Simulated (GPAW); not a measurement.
# Bi2O3 (P-3m1) in GPAW: reference runs

Aim: a first look at Bi2O3 with PBE, on the cell as given and on a disturbed one.

Everything below comes from runs of GPAW 26.7.0. Logs are shortened: lines on timing, memory, paths and dates and some standing lists are left out, and cuts for length are marked. The log counts tension as positive stress, the text compression.

**1. Starting point**

It takes space group P-3m1 (No. 164, trigonal). The conventional cell has a = 3.854 Å, b = 3.854 Å, c = 5.927 Å, α = 90.00°, β = 90.00°, γ = 120.00°. Bi (site symmetry 3m) is surrounded by 4 O at 2.30 to 2.34 Å. O (site symmetry -3m) is surrounded by 6 Bi at 2.65 Å. O (site symmetry 3m) has 4 Bi at 2.30 to 2.34 Å as nearest neighbours.

Measurements of this composition are mostly on another form, of space group No. 14.

**2. Single point, PBE (atoms moved at random, drawn with an rms of 0.05 Å)**

Input file run.py:

```python
from ase import Atoms
from ase.dft.bandgap import bandgap
from ase.io import write
from ase.units import GPa
from gpaw import GPAW, PW

atoms = Atoms(['Bi', 'Bi', 'O', 'O', 'O'],
              cell=[[3.8535231672, 0.0, 0.0],
                    [-1.9267615836, 3.3372489569, 0.0],
                    [0.0, 0.0, 5.9272598622]],
              scaled_positions=[[0.333987, 0.6654, 0.248558],
                                [0.669039, 0.329502, 0.760434],
                                [0.003337, 0.010019, -0.008325],
                                [0.327517, 0.658472, 0.63777],
                                [0.655842, 0.321654, 0.367805]],
              pbc=True)

calc = GPAW(mode=PW(800),
            xc='PBE',
            kpts={'size': (8, 8, 5), 'gamma': True},
            occupations={'name': 'fermi-dirac', 'width': 0.05},
            nbands=39,
            convergence={'density': 1e-05, 'energy': 1e-05},
            maxiter=150,
            txt='gpaw.txt')
atoms.calc = calc
energy = atoms.get_potential_energy()
forces = atoms.get_forces()
stress = atoms.get_stress()
calc.write('gs.gpw')
write('result.traj', atoms)
print(f'Energy: {energy:.6f} eV')
print('Forces (eV/A):')
print(forces.round(4))
print('Stress (GPa):', (stress / GPa).round(3))
print('Fermi level:', round(calc.get_fermi_level(), 4), 'eV')
print(f'Gap: {bandgap(calc)[0]:.4f} eV, direct: {bandgap(calc, direct=True)[0]:.4f} eV')
```

Potentials or basis: GPAW PAW data sets (gpaw-data 1.2.1), pw.

Launch:

```bash
$ OMP_NUM_THREADS=1 python run.py
```

gpaw.txt:

```text
__  _  _
 | _ |_)|_||  |
 |__||  | ||/\| - 26.7.0

Input parameters:
  mode=PW(ecut=800.0),
  convergence={'density': 1e-05, 'energy': 1e-05},
  kpts=MonkhorstPack(size=(8, 8, 5), gamma=True),
  maxiter=150,
  nbands=39,
  occupations=Occupations(name='fermi-dirac', width=0.05),
  xc=XC(name='PBE')

Diagonalizing LCAO Hamiltonian
Converting LCAO to pw mode

         O   Bi

         Bi  O

       O

Atoms  # Å, Bohr magnetons
|   | symbol |         x |        y |         z |    initial magnetic moments |
|---|--------|-----------|----------|-----------|-----------------------------|
| 0 |     Bi |  0.004959 | 2.220605 |  1.473268 | ( 0.0000,  0.0000,  0.0000) |
| 1 |     Bi |  1.943285 | 1.099630 |  4.507290 | ( 0.0000,  0.0000,  0.0000) |
| 2 |      O | -0.006445 | 0.033436 | -0.049344 | ( 0.0000,  0.0000,  0.0000) |
| 3 |      O | -0.006624 | 2.197485 |  3.780229 | ( 0.0000,  0.0000,  0.0000) |
| 4 |      O |  1.907552 | 1.073439 |  2.180076 | ( 0.0000,  0.0000,  0.0000) |

Unit cell  # Å
| periodic |         x |        y |        z |  lengths |     angles |
|----------|-----------|----------|----------|----------|------------|
|      yes |  3.853523 | 0.000000 | 0.000000 | 3.853523 |  90.000000 |
|      yes | -1.926762 | 3.337249 | 0.000000 | 3.853523 |  90.000000 |
|      yes |  0.000000 | 0.000000 | 5.927260 | 5.927260 | 120.000000 |

Number of symmetries: 1
Symmetry operations  # r_c * U_cc + t_c -> r_c
|   | kind |            matrix            |
|---|------|------------------------------|
| 0 |  E   |  1, 0, 0,  0, 1, 0,  0, 0, 1 |

BZ-sampling:
  Number of BZ points: 320
  Number of IBZ points: 162

  Monkhorst-Pack size: [8, 8, 5]
  Monkhorst-Pack shift: [0.0625, 0.0625, 0.0]

K-points  # in reciprocal-cell coordinates
|     |                                coordinates |     weight |
|-----|--------------------------------------------|------------|
|   0 | (  0.00000000,   0.00000000,   0.00000000) | 0.00312500 |
|   1 | (  0.00000000,   0.00000000,   0.20000000) | 0.00625000 |
|   2 | (  0.00000000,   0.00000000,   0.40000000) | 0.00625000 |
|   3 | (  0.00000000,   0.12500000,  -0.40000000) | 0.00625000 |
|   4 | (  0.00000000,   0.12500000,  -0.20000000) | 0.00625000 |
|   5 | (  0.00000000,   0.12500000,   0.00000000) | 0.00625000 |
|   6 | (  0.00000000,   0.12500000,   0.20000000) | 0.00625000 |
|   7 | (  0.00000000,   0.12500000,   0.40000000) | 0.00625000 |
|   8 | (  0.00000000,   0.25000000,  -0.40000000) | 0.00625000 |
|   9 | (  0.00000000,   0.25000000,  -0.20000000) | 0.00625000 |
| ... |                                            |            |
| 161 | (  0.50000000,   0.50000000,   0.40000000) | 0.00625000 |

Plane wave coefficients: 3934
Cutoff: 800.0 eV

Spin-components: 1 (collinear spins)
Bands:           39
Projectors:      27
Spin-degeneracy: 2
Datatype:        complex128

Parallelization:
  kpt:    1
  domain: 1
  band:   1

Density:
  Valence electrons: 48.0
  Components: 1
  Grid points: [27 27 40]
  Charge: 0.0  # |e|

Potential:
  Grid points: [27 27 40]

species:
  Bi:
    name:    Bismuth
    Z:       83.0
    valence: 15
    core:    68
    charge:  0.0  # [|e|]
    compensation charges:
      type: gauss
      rc: 0.38  # [Å]
      lmax: 2
    cutoffs:
      filter: 2.23  # [Å]
      core: 2.33  # [Å]
    projectors
    | kind |    occ | energy [eV] | rcut [Å] |
    |------|--------|-------------|----------|
    |   6s |  2.000 |     -14.385 |    1.286 |
    |   6p |  3.000 |      -4.580 |    1.275 |
    |   5d | 10.000 |     -27.119 |    1.349 |
    |    s |        |      12.827 |    1.286 |
    |    p |        |      22.631 |    1.275 |
    |    d |        |       0.093 |    1.349 |

    Using partial waves for Bi as LCAO basis

  O:
    name:    Oxygen
    Z:       8.0
    valence: 6
    core:    2
    charge:  0.0  # [|e|]
    compensation charges:
      type: gauss
      rc: 0.21  # [Å]
      lmax: 2
    cutoffs:
      filter: 1.17  # [Å]
      core: 0.83  # [Å]
    projectors
    | kind |    occ | energy [eV] | rcut [Å] |
    |------|--------|-------------|----------|
    |   2s |  2.000 |     -23.961 |    0.688 |
    |   2p |  4.000 |      -9.029 |    0.598 |
    |    s |        |       3.251 |    0.688 |
    |    p |        |      18.182 |    0.598 |
    |    d |        |       0.000 |    0.619 |

    Using partial waves for O as LCAO basis

Reference energy: -1175819.322809  # eV

eigensolver:
  PPCG
  Converge bands: occupied
  niter=2

density mixing:
  MSR1-Mixer
  Pratt-step length: 0.05
  Maximum mixing coefficient: 0.75
  Old densities: 10
  SVD Regularization: 0.005
  Good broyden scale: 1.0
  Trust region scale: 1.0
  Backstep threshold: 4.0
  History deletion threshold: 6.0
  Fourier metric: weight=20.0, sigma=0.015

occupation numbers:
  Fermi-Dirac:
    width: 0.0500  # eV

poisson solver:
  ecut: 6400.0  # eV

xc functional:
  name: PBE with 2 nearest neighbor stencil

convergence criteria:
- Maximum integral of absolute [dens]ity change: 1e-05 electrons / valence electron
- Maximum [total energy] change in last 3 cyles: 1e-05 eV / valence electron
- Maximum integral of absolute [eigenst]ate change: 4e-08 eV^2 / valence electron
maximum number of iterations: 150

SCF iterations
|iter     | |      energy | eigst |  dens |
|---------|-|-------------|-------|-------|
|iter:   1| |  -36.250259 | +0.13 |       |
|iter:   2| |  -34.471782 | -1.64 | -0.88 |
|iter:   3| |  -30.521179 | -1.13 | -0.95 |
|iter:   4| |  -30.504025 | -3.01 | -1.52 |
|iter:   5| |  -30.508144 | -3.30 | -1.73 |
|iter:   6| |  -30.502217 | -3.90 | -2.38 |
|iter:   7| |  -30.502258 | -4.80 | -2.75 |
|iter:   8| |  -30.502291c| -5.44 | -3.16 |
|iter:   9| |  -30.502309c| -5.84 | -3.37 |
|iter:  10| |  -30.502313c| -6.88 | -4.04 |
|iter:  11| |  -30.502313c| -7.73c| -4.67 |
|iter:  12| |  -30.502313c| -8.20c| -5.34c|

Converged in 12 steps
Energy contributions relative to reference atoms: (reference = -1175819.322809)

Energy contributions:
  Kinetic:          78.530875
  Coulomb:         -73.419902
  Zero:             -2.684932
  External:          0.000000
  Xc:              -32.928354
  Entropy:          -0.000000
  Spinorbit:         0.000000
  ----------------------------
  Free energy:     -30.502313
  Extrapolated:    -30.502313

dipole moment: (-5.442560, -8.849845, 15.191947)  # |e|*Ang

Fermi level: 8.198
Eigenvalues  # (at kpt = [0.000, 0.000, 0.000])
| band index |      eig [eV] | occ [0-2] |
|------------|---------------|-----------|
|          0 |       -15.415 |     2.000 |
|        ... |               |           |
|         16 |         3.443 |     2.000 |
|         17 |         3.519 |     2.000 |
|         18 |         4.769 |     2.000 |
|         19 |         4.801 |     2.000 |
|         20 |         5.355 |     2.000 |
|         21 |         5.397 |     2.000 |
[... 8 lines left out ...]
|         30 |        16.681 |     0.000 |
|         31 |        18.271 |     0.000 |
|        ... |               |           |
|         38 |        23.572 |     0.000 |

Gap: 1.260 eV
Transition (v -> c):
  (s=0, k=159, n=23, [0.50, 0.50, 0.00]) -> (s=0, k=161, n=24, [0.50, 0.50, 0.40])
Direct/indirect transitions are different
Direct gap: 1.689 eV
Transition at: (s=0, k=161, n=23, [0.50, 0.50, 0.40])

Forces  # eV/Ang
|        x |        y |        z |
|----------|----------|----------|
| -0.04138 | -0.16013 | -0.19442 |  # Bi   0
| -0.06043 | -0.08843 |  0.27956 |  # Bi   1
| -0.06158 | -0.19510 |  0.26247 |  # O    2
|  0.04590 |  0.17148 | -0.37116 |  # O    3
|  0.11744 |  0.27217 |  0.02361 |  # O    4

Stress tensor  # eV/Ang^3
|         x |         y |         z |
|-----------|-----------|-----------|
| -0.028139 |  0.000600 |  0.000332 |
|  0.000600 | -0.030834 | -0.000568 |
|  0.000332 | -0.000568 | -0.026202 |

# Writing to gs.gpw (mode='')
```

It took 7.7 min on 1 thread of Arm Neoverse V2, shared host; peak memory 0.72 GiB.

What came out:

* Free energy: -30.5023 eV
* Pressure: 4.5 GPa
* Largest force: 0.411 eV/Å
* Band gap on the k mesh: 1.26 eV, indirect (least direct gap 1.69 eV)

Forces on the atoms (eV/Å):
```
Bi  -0.041 -0.160 -0.194
Bi  -0.060 -0.088  0.280
O   -0.062 -0.195  0.262
O    0.046  0.171 -0.371
O    0.117  0.272  0.024
```

Stress tensor (GPa, compression positive):
```
 4.51 -0.10 -0.05
-0.10  4.94  0.09
-0.05  0.09  4.20
```

Levels at points of the mesh, in eV from the valence-band top:
```
           k point  band 22  band 23  band 24  band 25  band 26  band 27
(0.00, 0.00, 0.00)    -2.18    -2.08    -0.48     2.22     4.04     4.22
(0.00, 0.50, 0.00)    -2.06    -1.78    -0.01     2.80     4.15     5.15
(0.50, 0.00, 0.00)    -2.03    -1.79    -0.01     2.76     4.19     5.12
(0.50, 0.50, 0.00)    -2.03    -1.78     0.00     2.75     4.14     5.13
```

Caveat: spin-orbit coupling is left out, which as a rule narrows the gap of such compounds by several tenths of an eV; an odd mesh through Γ misses points on the zone boundary, where band edges often lie.

(Part 1 of 2 ends here.)
